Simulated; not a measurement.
Crystal: HfS.

```
Hf S
1.0
     3.38520    0.00000    0.00000
    -1.69260    2.93167    0.00000
     0.00000    0.00000    3.42924
Hf S
1 1
Direct
  0.00000 0.00000 0.00000
  0.66667 0.33333 0.50000
```

The cell comes from a database or a generator and needn't be the stable form of this composition.

Base run:

* Program: an electronic-structure code
* Functional: PBE
* Potentials or basis: all-electron LAPW, scalar-relativistic
* Cutoff: 241 eV (chosen from the basis error)
* Basis error allowed: 0.001 eV/atom
* k mesh: 9 × 9 × 8
* Occupations: gaussian, width 0.1 eV
* Spin: no spin polarisation

Its results: band gap on the k mesh none (metal or under the smearing width); pressure 2.3 GPa.

**Question.** The run is repeated on the same cell with these changes: functional from PBE to PBEsol. What comes out?

**Answer.** Band gap on the k mesh none (metal or under the smearing width); pressure -3.4 GPa.

PBEsol binds more tightly than PBE, so the same cell stands under less pressure.

Wall time of the runs with 2 atoms in the input: PBE single point, 27 s; PBEsol single point, 29 s. They ran on one thread of Intel Xeon at 2.7 GHz. This isn't a like-for-like benchmark. The hosts were shared, and the program was a development build.
